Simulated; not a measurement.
Runs of the program on GdNi. It takes space group Cmcm (No. 63, orthorhombic). The conventional cell has a = 3.778 Å, b = 10.365 Å, c = 4.221 Å, α = 90.00°, β = 90.00°, γ = 90.00°. Gd (site symmetry m2m) is surrounded by 7 Ni at 2.90 to 2.99 Å. Ni (site symmetry m2m) is surrounded by 2 Ni at 2.58 Å and 6 Gd at 2.90 to 2.92 Å.

```tsv
spin	gap on the mesh (eV)	pressure (GPa)	moment (μB)	largest force (eV/Å)
off	none	(a)	-	0.21
collinear, ferromagnetic start	none	-4.5	(b)	0.24
collinear, ferrimagnetic start	none	-4.6	0.00	0.25
collinear, antiferromagnetic start	none	-4.6	0.00	0.25
collinear, random start	none	-4.6	0.00	0.25
```

Alike in all rows: task single point; level PBEsol; potentials or basis built-in PAW; cell as given; k mesh 8 × 8 × 6; cutoff (eV) 420; smearing fermi-dirac 0.05 eV.

Q: Estimate the missing entries.

A: (a) -6.8; (b) 14.42.

Caveats: without U or exact exchange the f levels are misplaced, which can close gaps and shift moments and volumes; the PAW data sets come from PBE, with cores solved anew for the run's functional, which leaves a small shift of forces and pressure; spin-orbit coupling is left out, which moves the levels of the heavy elements (some runs).

A k mesh can miss the band edges, and the runs leave out spin-orbit coupling on Gd.

A gap of «none» marks a metal or a gap under the smearing width.

Timing: 5 timed runs behind this (PBEsol single point; inputs of 4 atoms) took 7.1 to 33 s of wall time each (median 32 s), on 2 threads of Intel Xeon 6975P-C (Granite Rapids). Launch command: `dft run input.yaml --threads 2 --pin off --max-ram 5632MiB --backend cpu --events-out ev --progress --plain --runs-dir out`. The hosts were shared, so the times are rough. The program was a development build.
